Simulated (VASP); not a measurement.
Runs of VASP 6.6.1 on GaAgSe2. The structure is tetragonal, space group I-42d (No. 122). The conventional cell has a = 5.992 Å, b = 5.992 Å, c = 10.883 Å, α = 90.00°, β = 90.00°, γ = 90.00°. Ag (site symmetry -4) is surrounded by 4 Se at 2.66 Å. Around Se (site symmetry 2) lie 2 Ga at 2.39 Å and 2 Ag at 2.66 Å. Around Ga (site symmetry -4) lie 4 Se at 2.39 Å. 

```csv
task,level,potentials or basis,U,cell,k mesh,cutoff (eV),smearing,supercell matrix,temperature,other keys,mesh quality,gap on the mesh (eV),pressure (GPa),largest force (eV/Å)
single point,LDA,"VASP PAW LDA potentials, release 64 (Ag_GW, Se_GW, Ga_d_GW)",-,as given,6 × 6 × 6,550,gaussian 0.1 eV,-,-,-,not flagged,0.32,-2.1,0.67
single point,LDA,"VASP PAW LDA potentials, release 64 (Se_GW, Ag_GW, Ga_d_GW)",-,as given,6 × 6 × 6,550,gaussian 0.1 eV,-,-,-,not flagged,0.32,-2.0,0.67
optical spectrum,vdW-DF2,"VASP PAW PBE potentials, release 64 (Ag, Se, Ga_h)",-,volume scaled by 1.04,6 × 6 × 6,900,tetrahedron,-,-,-,not flagged,0.23,(c),0.49
density of states,MS2,"VASP PAW PBE potentials, release 64 (Ag, Se, Ga_d)",-,as given,6 × 6 × 6,520,tetrahedron,-,-,-,not flagged,0.84,(b),(a)
```

Alike in all rows: no spin polarisation.

Fill in the values left out.

(a) 0.42; (b) 0.7; (c) 5.9.

Caveats: the PAW data sets were made with another functional, which shifts forces and pressure a little (some runs); spectra need much finer meshes, so this one isn't converged (some runs); independent-particle spectra lack excitons (some runs).

A k mesh can miss the band edges, and the runs leave out spin-orbit coupling on Ag, Ga, Se.

Timing: 4 timed runs behind this (inputs of 8 atoms) took 3.4 to 17 min of wall time each, on one MPI rank of Intel Xeon 6975P-C (Granite Rapids). Launch command of the longest: `mpirun -np 1 vasp_std > vasp.out`. The hosts were shared with other jobs, which can slow a run.
